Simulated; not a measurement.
# AlGaAs2 under pressure: fit and missing row

AlGaAs2, R3m, a = 4.009 Å, c = 19.633 Å. The structure is a Materials Project entry; whether it is the stable form wasn't checked. The program: PBEsol, PAW, 420 eV, Γ-centred 12×12×12 mesh on 4 atoms, Gaussian smearing 0.02 eV; no spin polarisation. Cell and atoms are relaxed at each pressure, and no other structure is tried, so the rows at high pressure may lie past a change of phase.

| V (Å³/atom) | P (GPa) |
| --- | --- |
| 15.609 | 59.99 |
| 17.770 | 29.99 |
| 19.554 | 14.99 |
| 20.752 | 8.02 |
| ? | 2.94 |
| 22.767 | -0.02 |
| 23.858 | -2.99 |

Problem. Take V0 = 22.767 Å³/atom, count pressures from its P0 = -0.02 GPa, fit the third-order Birch–Murnaghan form to the other rows, and predict the missing volume.

Solution. With the Eulerian strain f = ½[(V0/V)^(2/3) − 1] and y = (P − P0)/[3f(1 + 2f)^(5/2)], the form is the line y = B0 + 1.5 B0 (B0′ − 4) f. Rows (f, y): 0.14307, 74.5; 0.08981, 73.7; 0.05337, 72.8; 0.03186, 72.1; -0.01536, 69.7. Means f = 0.06055, y = 72.560; Σ(Δf)² = 0.01430, ΣΔfΔy = 0.4220; the slope is their ratio. y = 70.77 + 29.51 f GPa, so B0 = 70.8 GPa and B0′ = 4 + 2 × (29.51)/(3 × 70.77) = 4.28. P = 2.94 GPa is met at f = 0.01300 (y = 71.15), so V = V0 (1 + 2f)^(−3/2) = 21.907 Å³/atom. The run gave 21.909 Å³/atom, so the fit is 0.002 Å³/atom too low, within the rms miss on the fitted rows (0.013 Å³/atom).

The fitted modulus of 70.8 GPa is close to those of GaAs and AlAs, as expected if the cell is a layered cation ordering of zinc blende, which its symmetry and axial ratio suggest. Al and Ga have nearly equal covalent radii, because the filled 3d shell screens the Ga nucleus poorly, so ordering them should strain the tetrahedral network little. The stiffening under compression reflects the steep rise of short-range repulsion as the covalent bonds shorten.

The normalised pressure y rises with f throughout, but ever more slowly, so the points bend below a straight line at large strain. The residuals are thus systematic rather than scatter, and a fourth-order term is probably needed over this range. The strongly compressed rows pull the slope down, and B0′ at zero pressure is probably somewhat above 4.28. The good prediction at 2.94 GPa doesn't test this: the point lies close to V0 and between fitted rows, where the volume depends almost entirely on B0 and hardly on its pressure derivative.

Time and hardware: 13 of the runs behind this (inputs of 4 atoms) took 78 s to 7.1 min of wall time each (median 1.8 min), on 1 to 2 threads of Intel Xeon at 2.5 GHz (Skylake/Cascade Lake) or Intel Xeon at 2.7 GHz. Of these: PBEsol cell relaxation, 93 s on 2 threads. Launch command of the longest: `dft run input.yaml --threads 1 --pin off --max-ram 2560MiB --backend cpu --events-out ev --progress --plain --runs-dir out`. The hosts were shared, so the times are rough. The program was a development build.
